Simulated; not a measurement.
# Sr2LuTaO6 — quadrupolar parameters

The cell is a computed structure from the Materials Project (it need not be an observed phase).

Space group Pnn2 (No. 34); a = 5.8910, b = 8.2984, c = 5.8627 Å.

```csv
site,Wyckoff,site symmetry,x,y,z
Sr,4c,1,0.4837,0.2519,0.0020
Lu,2a,..2,0.0000,0.0000,0.0030
Ta,2b,..2,0.0000,0.5000,0.0033
O9,4c,1,0.5104,0.2399,0.4864
O13,4c,1,0.2317,0.4973,0.2514
O17,4c,1,0.2504,0.0070,0.2732
```

One atom of each set is listed.

Computed with an electronic-structure code: DFT, PBE, plane waves and PAW, scalar-relativistic, 420 eV cutoff, Γ-centred 4×3×4 k-points, Fermi–Dirac smearing 0.02 eV.

V_zz is the principal component of the electric field gradient with the largest magnitude, η = (V_xx − V_yy)/V_zz and C_Q = eQV_zz/h.

Sr-87: I = 9/2, Q = 305.0 mb; Lu-175: I = 7/2, Q = 3490 mb; Ta-181: I = 7/2, Q = 3170 mb; ¹⁷O: I = 5/2, Q = -25.58 mb. Quadrupole moments are those of Pyykkö's year-2017 table.

(1) Give the quadrupolar parameters of the distinct sites.

Answers

(1) 

```json
{"site": "Sr", "atoms": "4", "first shell": "12 O at 2.79–3.11 Å", "V_zz (10²¹ V/m²)": "-0.72", "η": "0.84", "C_Q (MHz)": "-5.29"}
{"site": "Lu", "atoms": "2", "first shell": "6 O at 2.16–2.17 Å", "V_zz (10²¹ V/m²)": "-3.23", "η": "0.90", "C_Q (MHz)": "-273"}
{"site": "Ta", "atoms": "2", "first shell": "6 O at 1.99–2.00 Å", "V_zz (10²¹ V/m²)": "-3.38", "η": "0.07", "C_Q (MHz)": "-259"}
{"site": "O9", "atoms": "4", "first shell": "1 Ta at 1.99 Å, 1 Lu at 2.16 Å, angle 174°; also 4 Sr at 2.79–3.11 Å", "V_zz (10²¹ V/m²)": "-1.04", "η": "0.99", "C_Q (MHz)": "0.646"}
{"site": "O13", "atoms": "4", "first shell": "1 Ta at 1.99 Å, 1 Lu at 2.16 Å, angle 176°; also 4 Sr at 2.87–3.05 Å", "V_zz (10²¹ V/m²)": "-1.07", "η": "0.93", "C_Q (MHz)": "0.660"}
{"site": "O17", "atoms": "4", "first shell": "1 Ta at 2.00 Å, 1 Lu at 2.17 Å, angle 174°; also 4 Sr at 2.86–3.10 Å", "V_zz (10²¹ V/m²)": "-1.06", "η": "0.76", "C_Q (MHz)": "0.656"}
```

The largest force is 0.3 eV/Å, so the atoms aren't at the calculated equilibrium and relaxing them would move these values. Without spin–orbit coupling the gradients at and beside Lu and Ta can be off by some per cent, at some sites by more. With these PAW files V_zz is typically within 2 to 3 % of all-electron values, but misses above 10 % occur on Ta. Where η is near 1 the sign of V_zz means little.

Time and hardware: the run behind this (20 atoms in its input) needed 2.2 min on one thread of Arm Neoverse V1. Launch command: `dft run input.yaml --threads 1 --pin off --max-ram 2560MiB --backend cpu --events-out ev --progress --plain --runs-dir out`. The host was shared with other jobs. The program was a development build.
